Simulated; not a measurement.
**Ti5Al2C3: tests of the settings**

Aim, for Ti5Al2C3: make a base run at the listed cell, then make a cell with atoms moved and axes strained at random, then see how the plane-wave cutoff on the displaced cell moves the results.

Computed with an electronic-structure code (DFT PBE, scalar-relativistic, plane waves, PAW, unless a step's input says otherwise).

## Step 1: The structure to begin with

It takes space group R-3m (No. 166, trigonal). Conventional cell: a = 3.073 Å, b = 3.073 Å, c = 48.619 Å, α = 90.00°, β = 90.00°, γ = 120.00°. Around Ti (site symmetry -3m) lie 6 C at 2.20 Å. Around Ti (site symmetry 3m) lie 3 C at 2.07 Å. Ti (site symmetry 3m) is surrounded by 3 C at 2.11 Å. Al (site symmetry 3m) is surrounded by 6 Ti at 2.90 to 2.92 Å and 6 Al at 3.07 Å. C (site symmetry 3m) is surrounded by 6 Ti at 2.07 to 2.20 Å. C (site symmetry -3m) is surrounded by 6 Ti at 2.11 Å.

As a file:

```xyz
10
Lattice="1.5366 0.8871 16.2063 -1.5366 0.8871 16.2063 0.0000 -1.7743 16.2063" Properties=species:S:1:pos:R:3 pbc="T T T"
Ti    0.0000    0.0000   24.3094
Ti    0.0000    0.0000   38.1563
Ti    0.0000    0.0000   33.5543
Ti    0.0000    0.0000   15.0645
Ti    0.0000    0.0000   10.4625
Al    0.0000    0.0000   28.9816
Al    0.0000    0.0000   19.6372
C     0.0000    0.0000   41.8133
C     0.0000    0.0000    6.8056
C     0.0000    0.0000    0.0000
```

Source of the structure: the Materials Project (structure only). It is taken as it stands there.

## Step 2: A first look at the start

The input, input.yaml:

```yaml
crystal:
  lattice:
    - [1.5365681492, 0.8871380346, 16.2062720596]
    - [-1.5365681492, 0.8871380346, 16.2062720596]
    - [0.0, -1.7742760691, 16.2062720596]
  atoms:
    - { symbol: Ti, position: [0.5, 0.5, 0.5] }
    - { symbol: Ti, position: [0.784806, 0.784806, 0.784806] }
    - { symbol: Ti, position: [0.690151, 0.690151, 0.690151] }
    - { symbol: Ti, position: [0.309849, 0.309849, 0.309849] }
    - { symbol: Ti, position: [0.215194, 0.215194, 0.215194] }
    - { symbol: Al, position: [0.596098, 0.596098, 0.596098] }
    - { symbol: Al, position: [0.403902, 0.403902, 0.403902] }
    - { symbol: C, position: [0.860022, 0.860022, 0.860022] }
    - { symbol: C, position: [0.139978, 0.139978, 0.139978] }
    - { symbol: C, position: [0.0, 0.0, 0.0] }
basis:
  ecutwfc: 420
kpoints:
  mp_grid: { grid: [6, 6, 6] }
hamiltonian:
  xc: pbe
scf:
  occupations: { method: gaussian, width: 0.1 }
output:
  forces: true
  stress: true
  eigenvalues: true
```

On the command line:

```sh
$ dft run input.yaml --threads 2 --pin off --max-ram 5120MiB --backend cpu --events-out ev --progress --plain --runs-dir out
```

Log, cut to the lines that bear on the results:

```text
[...]
SCF converged after 9 iterations
Free energy (F): -14333.730270 eV
[...]
E sigma→0 (E₀):  -14333.717661 eV
Entropy (-TS):   -0.025219 eV (-2.522 meV/atom)
Fermi energy:    11.919100 eV
[...]
--- Forces (eV/Å), atoms counted from 1 ---
  atom   1  Ti     0.00000000     0.00000000     0.00000000
  atom   2  Ti     0.00000000    -0.00000000    -0.18080057
  atom   3  Ti     0.00000000     0.00000000     0.13859578
  atom   4  Ti     0.00000000    -0.00000000    -0.13859578
  atom   5  Ti     0.00000000     0.00000000     0.18080057
  atom   6  Al     0.00000000    -0.00000000    -0.03049560
  atom   7  Al     0.00000000     0.00000000     0.03049560
  atom   8  C      0.00000000    -0.00000000    -0.10430048
[...]
--- Stress (GPa, compression-positive) ---
        0.387288       0.000000       0.000000
        0.000000       0.387288       0.000000
        0.000000       0.000000       0.527241
  P = ⅓ Tr σ = 0.4339 GPa (4.339 kbar)
--- Band table (eV; the first three rows and the last of 32) ---
[...]
```

Run time: 16 s. Hardware: 2 threads of Arm Neoverse N1, shared host; peak memory 0.51 GiB.

From the probe: pressure 0.4 GPa, largest force 0.18 eV/Å, gap on this mesh none (metal). By this gap the next run takes a mesh of 12×12×12.

## Step 3: The base run, for reference

Edit input.yaml of step 2 so:

```diff
@@ -19,3 +19,3 @@
 kpoints:
-  mp_grid: { grid: [6, 6, 6] }
+  mp_grid: { grid: [12, 12, 12] }
 hamiltonian:
@@ -28 +28,2 @@
   eigenvalues: true
+  populations: true
```

On the command line:

```sh
$ dft run input.yaml --threads 2 --pin off --max-ram 5120MiB --backend cpu --events-out ev --progress --plain --runs-dir out
```

Log, cut to the lines that bear on the results:

```text
Warning: RAYON_NUM_THREADS=2 ignored (pool sized by the plan → 2); use --threads N
[...]
Pseudopotentials: kind: paw
Pseudopotential: Ti, paw, valence charge 12, recommended cutoff 420 eV (normal), Ti.paw
Pseudopotential: Al, paw, valence charge 3, recommended cutoff 420 eV (normal), Al.paw
Pseudopotential: C, paw, valence charge 4, recommended cutoff 420 eV (normal), C.paw
Functional definition: PBE
[...]
Crystal: 10 atoms, lattice volume = 132.549 Å³
Basis set: ecut = 420 eV, 2575 PW (Γ), FFT grids on a1−a3, a2−a3, a3, exchange–correlation on 48×48×240 points (8 copies of the dense FFT grid, shifted against one another)
Bands: 49, of which v1, the nominal top of the filled ones, is band 39 counted from 1 (38 counted from 0)
Symmetry: 12 space group operations
Space group: R-3m (ITA 166), of the structure as read, at distance tolerance 5.1e-5 Å
k-points: 189 of 1728
[...]
  atom   2  Ti     0.00000000    -0.00000000    -0.17172847
  atom   3  Ti     0.00000000     0.00000000     0.05982208
  atom   4  Ti    -0.00000000    -0.00000000    -0.05982208
  atom   5  Ti     0.00000000     0.00000000     0.17172847
  atom   6  Al     0.00000000    -0.00000000    -0.01110902
  atom   7  Al     0.00000000     0.00000000     0.01110902
  atom   8  C      0.00000000    -0.00000000    -0.12251059
[...]
--- Stress (GPa, compression-positive) ---
        0.327396       0.000000       0.000000
        0.000000       0.327396       0.000000
        0.000000       0.000000       0.412194
  P = ⅓ Tr σ = 0.3557 GPa (3.557 kbar)
--- Band table (eV; the first three rows and the last of 189) ---
[...]
--- Löwdin populations: 10 sites ---
  site symbol       q [e]
     0     Ti     11.1946
     1     Ti     11.2584
     2     Ti     11.2758
     3     Ti     11.2758
     4     Ti     11.2584
     5     Al      3.4643
     6     Al      3.4643
     7      C      4.8071
     8      C      4.8071
     9      C      4.8064
  spilling = 0.004972 (of n_electrons = 78.000000)
```

It took 98 s on 2 threads of Arm Neoverse N1, shared host; peak memory 1 GiB.

By site:

| atom | Löwdin electrons |
| --- | --- |
| Ti1 | 11.19 |
| Ti2 | 11.26 |
| Ti3 | 11.28 |
| Ti4 | 11.28 |
| Ti5 | 11.26 |
| Al6 | 3.46 |
| Al7 | 3.46 |
| C8 | 4.81 |
| C9 | 4.81 |
| C10 | 4.81 |

The Löwdin counts miss 0.39 of the 78 electrons, which the atomic orbitals do not span, so they are no charges.

Result: -1433.3698 eV/atom at zero smearing, pressure 0.36 GPa, largest force 0.172 eV/Å and no gap on the mesh.

## Step 4: A displaced cell, for forces

The input, input.yaml:

```yaml
crystal:
  lattice:
    - [1.4550139646, 0.912850495, 16.304428796]
    - [-1.5897747995, 0.8864538016, 16.3186508648]
    - [-0.0902406245, -1.7915842942, 16.3111172343]
  atoms:
    - { symbol: Ti, position: [0.5002321484, 0.480165153, 0.5265810867] }
    - { symbol: Ti, position: [0.7791409934, 0.7948524289, 0.7783205136] }
    - { symbol: Ti, position: [0.6835407411, 0.6951826627, 0.6911569219] }
    - { symbol: Ti, position: [0.3114689155, 0.2997078662, 0.3137423343] }
    - { symbol: Ti, position: [0.2313869438, 0.2085386062, 0.2059766869] }
    - { symbol: Al, position: [0.5868367347, 0.6041994935, 0.6025040311] }
    - { symbol: Al, position: [0.4277192166, 0.3926873942, 0.3897303605] }
    - { symbol: C, position: [0.8670097721, 0.8401828461, 0.8668220523] }
    - { symbol: C, position: [0.1540748685, 0.1222060645, 0.1369730737] }
    - { symbol: C, position: [0.0017755589, 0.0044494509, -0.0066066448] }
basis:
  ecutwfc: 420
kpoints:
  mp_grid: { grid: [10, 10, 10] }
hamiltonian:
  xc: pbe
scf:
  occupations: { method: gaussian, width: 0.1 }
output:
  forces: true
  stress: true
  eigenvalues: true
```

On the command line:

```sh
$ dft run input.yaml --threads 2 --pin off --max-ram 5120MiB --backend cpu --events-out ev --progress --plain --runs-dir out
```

Log, cut to the lines that bear on the results:

```text
Warning: RAYON_NUM_THREADS=2 ignored (pool sized by the plan → 2); use --threads N
[...]
[... 5 set-up lines as earlier in the session ...]
[...]
Crystal: 10 atoms, lattice volume = 133.647 Å³
Basis set: ecut = 420 eV, 2601 PW (Γ), FFT grids on a1−a2, a2−a3, a1, exchange–correlation on 48×48×240 points (8 copies of the dense FFT grid, shifted against one another)
Bands: 49, of which v1, the nominal top of the filled ones, is band 39 counted from 1 (38 counted from 0)
Symmetry: 1 space group operations
Space group: P1 (ITA 1), of the structure as read, at distance tolerance 5.1e-5 Å
k-points: 504 of 1000 (time reversal used)
[...]
SCF converged after 8 iterations
Free energy (F): -14333.207535 eV
[...]
E sigma→0 (E₀):  -14333.199819 eV
Entropy (-TS):   -0.015432 eV (-1.543 meV/atom)
Fermi energy:    11.796447 eV
[...]
--- Forces (eV/Å), atoms counted from 1 ---
  atom   1  Ti    -0.05041451     0.78172197    -2.75383720
  atom   2  Ti     0.67260346    -0.08006270     0.19404818
  atom   3  Ti     0.27860751     0.17693849    -0.48813769
  atom   4  Ti    -0.30984155     0.25517805     1.47204495
  atom   5  Ti     0.11358368    -0.50312420     0.39886530
  atom   6  Al     0.14682956    -0.02571246    -1.06075164
  atom   7  Al    -0.17991467    -0.02008003    -0.04025392
  atom   8  C     -0.10611356    -0.02911002     1.55728123
[...]
--- Stress (GPa, compression-positive) ---
        2.940977      -2.106774       0.964604
       -2.106774      -2.716500      -0.854386
        0.964604      -0.854386      -1.969028
  P = ⅓ Tr σ = -0.5815 GPa (-5.815 kbar)
--- Band table (eV; the first three rows and the last of 504) ---
[...]
```

Wall time 4.3 min (2 threads of Arm Neoverse N1, shared host); peak memory 2.2 GiB.

The change: all atoms moved at random (spread 0.04 Å), cell strained at random (1 %), on a 10×10×10 mesh.

This run gives -1433.3200 eV/atom at zero smearing, pressure -0.58 GPa, largest force 2.863 eV/Å and no gap on the mesh.

## Step 5: Plane-wave cutoff on the displaced cell: 200 eV

Edit input.yaml of step 4 so:

```diff
@@ -17,3 +17,3 @@
 basis:
-  ecutwfc: 420
+  ecutwfc: 200
 kpoints:
```

On the command line:

```sh
$ dft run input.yaml --threads 2 --pin off --max-ram 5120MiB --backend cpu --events-out ev --progress --plain --runs-dir out
```

Log, cut to the lines that bear on the results:

```text
Warning: basis.ecutwfc = 200 eV is below the records' recommended 420 eV, and the density's cutoff is lower with it unless basis.ecutrho_ratio is high enough to keep the records' density cutoff: compare with a run at a higher cutoff
Warning: RAYON_NUM_THREADS=2 ignored (pool sized by the plan → 2); use --threads N
[...]
[... 5 set-up lines as earlier in the session ...]
[...]
Crystal: 10 atoms, lattice volume = 133.647 Å³
Basis set: ecut = 200 eV, 889 PW (Γ), FFT grids on a1−a2, a2−a3, a1, exchange–correlation on 30×30×160 points (8 copies of the dense FFT grid, shifted against one another)
Bands: 49, of which v1, the nominal top of the filled ones, is band 39 counted from 1 (38 counted from 0)
[... 1 set-up line as earlier in the session ...]
[...]
SCF iter   9: F=-14302.676508 eV  HF=-14302.676508 eV  |F-HF|=1.37e-8  |Δ(HF+E_count)|=   3.34e-8  Δρ=1.90e-6  dr2=1.56e-8  ethr=1.28e-10  ⟨swp⟩=11.4  Hψ=84376  notcnv=0
[...]
SCF converged after 9 iterations
Free energy (F): -14302.676508 eV
[...]
E sigma→0 (E₀):  -14302.668513 eV
Entropy (-TS):   -0.015989 eV (-1.599 meV/atom)
Fermi energy:    11.874077 eV
[...]
--- Forces (eV/Å), atoms counted from 1 ---
  atom   1  Ti    -0.21603033     0.96824473    -3.16727070
  atom   2  Ti     0.92713811    -0.13269060     0.33095553
  atom   3  Ti     0.35276745     0.22779839    -0.43671224
  atom   4  Ti    -0.36992300     0.26687884     1.33533727
  atom   5  Ti     0.18425826    -0.60546824     0.44350160
  atom   6  Al     0.10362141    -0.00306338    -0.78333529
  atom   7  Al    -0.11289972    -0.02908333    -0.07555418
  atom   8  C     -0.11644980    -0.10822370     1.81392036
[...]
--- Stress (GPa, compression-positive) ---
        3.945288      -2.400583       0.839788
       -2.400583      -4.400744      -1.111134
        0.839788      -1.111134      -0.181730
  P = ⅓ Tr σ = -0.2124 GPa (-2.124 kbar)
--- Band table (eV; the first three rows and the last of 504) ---
[...]
```

Run time: 2.2 min. Hardware: 2 threads of Arm Neoverse N1, shared host; peak memory 1.1 GiB.

Read-out: -1430.2669 eV/atom at zero smearing, pressure -0.21 GPa, largest force 3.319 eV/Å and no gap on the mesh. The log warns that the cutoff lies under the recommended one.

(Part 1 of 2 ends here.)
